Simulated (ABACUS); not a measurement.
The system is CaF2 (Fluorite).

```
CELL_PARAMETERS angstrom
0.00000 2.73100 2.73100
2.73100 0.00000 2.73100
2.73100 2.73100 0.00000
ATOMIC_POSITIONS crystal
Ca 0.00000 0.00000 0.00000
F 0.75000 0.75000 0.75000
F 0.25000 0.25000 0.25000
```

| Property | Result |
| --- | --- |
| Program | ABACUS 3.10.1 |
| Task | single point |
| Functional | PBEsol |
| Potentials or basis | PseudoDojo NC SR 0.4.1 PBEsol standard |
| Cutoff | 1143 eV |
| Density cutoff | 4572 eV |
| Basis | plane waves |
| k mesh | 8 × 8 × 8 |
| Occupations | fermi-dirac, width 0.05 eV |
| Spin | no spin polarisation |

On this cell: pressure -2.1 GPa; largest force zero by symmetry; band gap on the k mesh 7.14 eV, indirect (least direct gap 7.40 eV).

The same run follows on a disturbed copy (atoms moved at random, drawn with an rms of 0.05 Å):

```
Ca F
1.0
     0.00000    2.73100    2.73100
     2.73100    0.00000    2.73100
     2.73100    2.73100    0.00000
Ca F
1 2
Direct
  0.01836 0.99261 0.98939
  0.74299 0.75433 0.75807
  0.25247 0.23975 0.24184
```

Problem. What does the disturbed cell give?

Solution. The energy moves by +7.2 meV/atom; pressure -1.8 GPa; largest force 0.370 eV/Å; band gap on the k mesh 7.12 eV, indirect (least direct gap 7.37 eV).

Forces in eV/Å, atoms in the order of the input:
```
Ca   0.149 -0.138 -0.189
F   -0.365  0.022  0.056
F    0.216  0.116  0.133
```

Stress tensor (GPa, compression positive):
```
-1.71  0.02  0.01
 0.02 -1.88  0.76
 0.01  0.76 -1.90
```

A k mesh can miss the band edges.

Time and hardware: of two timed runs behind this (PBEsol single point; inputs of 3 atoms), the shorter took 6.2 s of wall time and the longer 47 s, on 4 MPI ranks of Intel Xeon 6975P-C (Granite Rapids). Launch command: `OMP_NUM_THREADS=1 mpirun -np 4 abacus > log`. The hosts were shared with other jobs, which can slow a run.
